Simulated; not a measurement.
The system is AlRh.

```
CELL_PARAMETERS angstrom
2.97732 0.00000 0.00000
0.00000 2.97732 0.00000
0.00000 0.00000 2.97732
ATOMIC_POSITIONS crystal
Rh 0.50000 0.50000 0.50000
Al 0.00000 0.00000 0.00000
```

The cell comes from a database or a generator and needn't be the stable form of this composition.

A run of the program on this cell left the log below. Logs are shortened: lines on timing, memory, paths and dates and some standing lists are left out, and cuts for length are marked.

```text
Warning: RAYON_NUM_THREADS=2 ignored (pool sized by the plan → 2); use --threads N
Engine: dft, aarch64-unknown-linux-gnu
Pseudopotentials: kind: paw
Pseudopotential: Rh, paw, valence charge 17, recommended cutoff 420 eV (normal), Rh.paw
Pseudopotential: Al, paw, valence charge 3, recommended cutoff 420 eV (normal), Al.paw
Functional definition: PBEsol
  exchange = pbesol_x
  correlation = pbesol_c
Crystal: 2 atoms, lattice volume = 26.392 Å³
Basis set: ecut = 420 eV, 485 PW (Γ), exchange–correlation on 40×40×40 points (8 copies of the dense FFT grid, shifted against one another)
Bands: 14, of which v1, the nominal top of the filled ones, is band 10 counted from 1 (9 counted from 0)
Symmetry: 48 space group operations
Space group: Pm-3m (ITA 221), of the structure as read, at distance tolerance 3.0e-5 Å
k-points: 35 of 729
Non-local potential: Rh, projectors of the file, l = 0: 3, l = 1: 2, l = 2: 2, l = 3: 1
Non-local potential: Al, projectors of the file, l = 0: 2, l = 1: 2, l = 2: 1
PAW form: soft (Blöchl's): semilocal exchange-correlation on the pseudo side does not see the compensation charge
PAW frozen core: Rh, regenerated for the run's functional, and the local potential with it (the file was generated under x = pbe(κ = 0.804, μ = 0.2195149727645171), c = pbe(β = 0.06672455060314922))
PAW frozen core: Al, regenerated for the run's functional, and the local potential with it (the file was generated under x = pbe(κ = 0.804, μ = 0.2195149727645171), c = pbe(β = 0.06672455060314922))
PAW one-centre angular grid: Rh, 590 points (default); XC on 64 Gauss nodes
PAW one-centre angular grid: Al, 110 points (default); XC on 64 Gauss nodes
Initial density: superposition of atomic densities (neutral atoms: chi_scale 0, normalization atom), corrected by the library's trained network
Initial wavefunctions: pseudopotential atomic-orbital guess
Functional: x = pbesol(κ = 0.804, μ = 0.12345679012345678), c = pbesol(β = 0.046)
SCF iter   1: F=—  HF=-6865.480394 eV  |F-HF|=—  |Δ(HF+E_count)|=         —  Δρ=8.59e-3  dr2=2.01e-2  ethr=1.77e-3  ⟨swp⟩=5.1  Hψ=2446  notcnv=0
preconditioner: auto → none  [insulator: Δε(μ)=0.249 eV  Ē_g=9.323 eV  σ=0.050 eV  W_gap=0.78  n_scr=6 (ndim 8)  ℏωp=25.0 eV  f_vac=0.000  D(μ)=0.25/eV (n_scr^D=0)  ε∞_Penn≈8.2]
SCF iter   2: F=—  HF=-6865.476735 eV  |F-HF|=—  |Δ(HF+E_count)|=   3.66e-3  Δρ=1.80e-3  dr2=5.98e-4  ethr=1.01e-4  ⟨swp⟩=2.9  Hψ=1036  notcnv=0  defer=1
SCF iter   3: F=—  HF=-6865.476627 eV  |F-HF|=—  |Δ(HF+E_count)|=   1.08e-4  Δρ=5.78e-4  dr2=3.79e-5  ethr=2.99e-6  ⟨swp⟩=1.4  Hψ=536  notcnv=0  defer=1
SCF iter   4: F=—  HF=-6865.476502 eV  |F-HF|=—  |Δ(HF+E_count)|=   1.25e-4  Δρ=3.33e-5  dr2=6.87e-8  ethr=5.00e-10  ⟨swp⟩=7.5  Hψ=3465  notcnv=0
iter 5 did not close the SCF: its close was put off for the readings that it lacked (scf_convergence_deferred on its scf_iter line)
[... 52 lines left out ...]
Free energy (F): -6865.475630 eV
Harris-Foulkes:  -6865.475630 eV  (|F-HF|=1.82e-12)
Internal energy: -6865.473357 eV  (E = F + TS)
E sigma→0 (E₀):  -6865.474494 eV
Entropy (-TS):   -0.002273 eV (-1.137 meV/atom)
Fermi energy:    17.237271 eV
--- Per-component energies (eV) ---
  E_band       = -141.827633
  E_kinetic    = 603.745672
  E_local      = -2155.868066  (includes V_loc(G=0)·N_el)
  E_nonlocal   = 366.923955
  E_hartree    = 815.626156
  E_xc         = -262.876039
  E_vxc        = -310.889124  (∫ρ·V_xc dr)
  E_paw        = -3979.672090  (= ΣΔE_a)
  E_vpaw       = -276.993216  (= ΣTr[D̂ρ^β])
  E_aug_tail   = 0.000833  (compensation charges beyond the density's cutoff)
  E_ewald      = -2253.649118
  E_core_change = 0.295339  (= ΣΔE_core)
  E_smearing   = -0.002273  (= −TS)
  E_closure    = 0.000000  (closes the sum)
  Σ components = -6865.475630   (vs F -6865.475630, Δ=0.00e0)
--- Forces (eV/Å), atoms counted from 1 ---
  atom   1  Rh    -0.00000000     0.00000000     0.00000000
  atom   2  Al     0.00000000    -0.00000000    -0.00000000
  max |Σ_I F_I| component: 1.05e-29 eV/Å
--- Stress (GPa, compression-positive) ---
        1.978709       0.000000       0.000000
        0.000000       1.978709      -0.000000
        0.000000      -0.000000       1.978709
  P = ⅓ Tr σ = 1.9787 GPa (19.787 kbar)
--- Band table (eV; the first three rows and the last of 35) ---
  k-point 0: bands = ["-61.5159", "-29.4070", "-29.4070", "-29.4070", "6.3318", "12.2009", "12.2009", "15.5658", "15.5658", "15.5658", "22.3896", "22.3896", "22.3896", "26.9127"]
  k-point 1: bands = ["-61.5146", "-29.4256", "-29.4054", "-29.4054", "6.5682", "12.2753", "12.2803", "15.3346", "15.3346", "15.5904", "21.2142", "22.8113", "22.8113", "26.5048"]
  k-point 2: bands = ["-61.5113", "-29.4728", "-29.4016", "-29.4016", "7.2531", "12.3756", "12.4727", "14.8265", "14.8265", "15.6535", "19.3500", "23.8916", "23.8916", "25.5581"]
  k-point 34: bands = ["-61.4839", "-29.5269", "-29.5266", "-29.5266", "11.1945", "11.3972", "11.3972", "16.5070", "16.5070", "18.9648", "19.5300", "20.3415", "20.3415", "24.3845"]
--- Relaxed structure (3 steps of the walk, 3 accepted, 1 SCFs on fresh bases) ---
  F+E_penalty+E_count = -6865.47563023 eV   max|allowed force component| = 5.292e-30 eV/Å   (the final SCF, on the basis selected at the relaxed cell)
  cell:  # Å, volume = 26.0007 Å³
    - [2.9625210152609545, 3.209883240645393e-34, -3.209883240645393e-34]
    - [3.851859888774472e-34, 2.9625210152609545, 0.0]
    - [-2.5679065925163143e-34, 0.0, 2.9625210152609545]
  atoms:
    - { symbol: Rh, position: [0.5, 0.5, 0.5] }
    - { symbol: Al, position: [-1.3476383869374097e-36, 1.0107287901900411e-36, 6.738191934604316e-37] }
```

Problem. Write the input and the command behind it.

Solution. Relaxation of cell and atoms with PBEsol, no spin polarisation. The files as run (others can give the same):

input.yaml
```yaml
crystal:
  lattice:
    - [2.97732247, 0.0, 0.0]
    - [0.0, 2.97732247, 0.0]
    - [0.0, 0.0, 2.97732247]
  atoms:
    - { symbol: Rh, position: [0.5, 0.5, 0.5] }
    - { symbol: Al, position: [0.0, 0.0, 0.0] }
hamiltonian:
  xc: pbesol
  pseudopotentials: { kind: paw }
kpoints:
  mp_grid: { grid: [9, 9, 9] }
scf:
  occupations: { method: fermi_dirac, width: 0.05 }
output:
  forces: true
  stress: true
  eigenvalues: true
  write_density: true
  write_potential: true
  elf: true
  volumetric_format: npy
relax:
  f_tol: 0.01
  max_steps: 40
  cell: { stress_tol: 0.05, p_target: 2.0 }
```

Potentials or basis: built-in PAW.
Launch:
```sh
$ dft run input.yaml --threads 2 --pin off --max-ram 5632MiB --backend cpu --events-out ev --progress --plain --runs-dir out
```

Caveat: the plane-wave basis is chosen anew once the cell has moved, so the energies of steps on either side of that aren't comparable; the PAW data sets come from PBE, with cores solved anew for the run's functional, which leaves a small shift of forces and pressure.

Time and hardware: the PBEsol cell relaxation behind this (2 atoms in its input) took 2.5 s of wall time on 2 threads of Arm Neoverse V1, with a peak memory of 0.28 GiB. The host was shared, and the program was a development build.
